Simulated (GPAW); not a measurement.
SiC (Moissanite):

```
Si C
1.0
     3.07600    0.00000    0.00000
    -1.53800    2.66389    0.00000
     0.00000    0.00000    5.04800
Si C
2 2
Direct
  0.66667 0.33333 0.50000
  0.33333 0.66667 0.00000
  0.66667 0.33333 0.88500
  0.33333 0.66667 0.38500
```

```yaml
Program: GPAW 26.7.0
Task: relaxation of cell and atoms
Functional: PBEsol
Potentials_or_basis: PAW data sets generated in the run's folder for this functional
Cutoff: 800 eV
Basis: pw
k_mesh: 7 × 7 × 4
Occupations: fermi-dirac, width 0.05 eV
Spin: no spin polarisation
```

At the start: pressure 1.5 GPa; volume 10.34 Å³/atom.

Problem. Where does the relaxation end?

Solution. Over 7 steps the energy falls by 9.4 meV/atom and the volume is 10.40 Å³/atom (+0.5 %); space group P6_3mc (No. 186, to 0.05 Å).

Step by step:
| step | energy change (eV) | largest force (eV/Å) | pressure (GPa) | volume (Å³) |
| --- | --- | --- | --- | --- |
| 1 | 0.0000 | 0.7587 | 1.47 | 41.36 |
| 2 | -0.0267 | 0.4134 | 1.03 | 41.41 |
| 3 | -0.0370 | 0.0455 | 0.59 | 41.47 |
| 4 | -0.0372 | 0.0019 | 0.52 | 41.48 |
| 5 | -0.0373 | 0.0140 | 0.39 | 41.51 |
| 6 | -0.0376 | 0.0172 | 0.04 | 41.57 |
| 7 | -0.0377 | 0.0067 | -0.06 | 41.59 |

Final structure:
```cif
data_structure
_symmetry_space_group_name_H-M 'P 1'
_symmetry_Int_Tables_number 1
_cell_length_a 3.0820
_cell_length_b 3.0820
_cell_length_c 5.0560
_cell_angle_alpha 90.000
_cell_angle_beta 90.000
_cell_angle_gamma 120.000
_cell_volume 41.59
loop_
_atom_site_label
_atom_site_type_symbol
_atom_site_fract_x
_atom_site_fract_y
_atom_site_fract_z
_atom_site_occupancy
Si1 Si 0.66667 0.33333 0.50454 1
Si2 Si 0.33333 0.66667 0.00454 1
C1 C 0.66667 0.33333 0.88046 1
C2 C 0.33333 0.66667 0.38046 1
```

Caveat: the real-space grid changes only in steps as the cell moves.

Run time: the PBEsol cell relaxation behind this (4 atoms in its input) took 2.1 min of wall time on one thread of Intel Xeon Platinum 8488C (Sapphire Rapids). The host was shared with other jobs, which can slow a run.
